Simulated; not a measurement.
**Ce, fcc: geometry optimisation**

Computed with DFT, revPBE, plane waves (420 eV) with PAW, scalar-relativistic. (PAW data from PBE, frozen cores regenerated.)

k-point mesh 11×11×11, Fermi-Dirac smearing 0.1 eV, no spin polarisation. Cell and atoms relax.

Starting structure:

```
CELL_PARAMETERS angstrom
0.00000 2.58060 2.58060
2.58060 0.00000 2.58060
2.58060 2.58060 0.00000
ATOMIC_POSITIONS crystal
Ce 0.00000 0.00000 0.00000
```

**Question.** What cell does the relaxation end in?

**Answer.** Fm-3m with a = 4.816 Å; 27.93 Å³ per atom against 34.37 at the start (-18.7 %).

**Question.** How much energy does the relaxation gain?

**Answer.** 102.1 meV per atom.

Spin polarisation is off here; a magnetic state may lie lower.

The f occupation was not exhaustively searched.

Semilocal functionals give the collapsed, α-like volume of cerium.

Run time: the revPBE relaxation behind this took 3.3 s of wall time on 4 threads (processor not recorded). The program was a development build.
